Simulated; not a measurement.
# AgAsSe2: computed properties

These are results of an electronic-structure code, DFT PBE, scalar-relativistic, plane waves, PAW, not measurements.

Plane waves to 420 eV, a k mesh through Γ of 12×12×12 on the computed 4-atom cell and Gaussian smearing (0.10 eV); no spin polarisation.

The structure is relaxed at this level of theory with its symmetry kept. Whether it is the stable form of this composition wasn't checked.

It takes space group R-3m (No. 166, trigonal). The conventional cell has a = 3.922 Å, b = 3.922 Å, c = 19.651 Å, α = 90.00°, β = 90.00°, γ = 120.00°. Ag (site symmetry -3m) is surrounded by 6 Se at 2.84 Å. Around As (site symmetry -3m) lie 6 Se at 2.75 Å. Around Se (site symmetry 3m) lie 3 As at 2.75 Å and 3 Ag at 2.84 Å.

```
Volume per atom                                                   : 21.82 Å³
Formation energy from the elements' standard states (uncorrected) : -0.074 eV/atom
Kohn–Sham band gap                                                : zero, with almost no states at the Fermi level
Density of states at the Fermi level                              : 0.02 states/eV per cell (so small that it hangs on the mesh: a semimetal, or crossings between mesh points)
Löwdin character within 0.5 eV of the Fermi level                 : Se 4p 49 %, As 4p 22 %, Ag 5s 9 %, Ag 4d 8 %
Bader charges (e)                                                 : Ag (1 in the cell) 0.33, As (1 in the cell) 0.57, Se (2 in the cell) -0.45
```

Cost: 1 run of about 1.1 core-minutes, on Intel Xeon 6975P-C (Granite Rapids) (shared hosts).